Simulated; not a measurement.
Does LiAlO2 in R-3m form from Al2O3 and Li2O?

Plane-wave DFT with scalar-relativistic PAW potentials, cutoff 420 eV, Γ-centred meshes chosen by cell and gap, Gaussian smearing with energies taken to zero width. Every cell was relaxed (cell and atoms) in a run of its own, within the symmetry of its start. Functional: PBE.

The ternary relaxed to R-3m, 4 atoms in the computed cell, a = 2.825 Å, c = 14.348 Å; sites (symmetry × multiplicity) Li -3m × 3, Al -3m × 3, O 3m × 6.

Total energies hold large constants for each element; a whole number of eV per atom of each element is taken off below, which cancels in a balanced reaction.

```tsv
compound	lowest structure computed	structures tried	V (Å³/atom)	gap on mesh (eV)	E (eV per formula unit, common shift removed)
LiAlO2	R-3m	1	8.27	6.18	-9.9336
Al2O3	R-3c	5	8.76	5.85	-13.8044
Li2O	Fm-3m	7	8.25	4.98	-4.8627
```

Balance the reaction and work out its energy at 0 K.

The balance is 1/2 Al2O3 + 1/2 Li2O → LiAlO2. ΔE = -0.600 eV per formula unit, -150 meV/atom, and the volume changes by -3.5 %. The ternary lies below these binaries, so it can form from them; whether it is stable also hangs on other ternaries and on other oxidation states, which this balance leaves out. Against the elements it is bound by 2.70 eV/atom, 18 times the size of this reaction energy: most of the binding is already in the binaries, and stability is decided by the small rest. A lower form of a binary that wasn't tried would raise the value, and a lower form of the ternary would lower it.

An odd mesh misses points on the zone edge, so a gap read on it can be too wide.

Cost: 6 timed runs behind this needed 1.9 to 39 s of wall time each (median 4 s), on 1 to 8 threads of various Arm Neoverse and Intel Xeon processors (where recorded). Some hosts were shared, so the times are rough. The program was a development build.
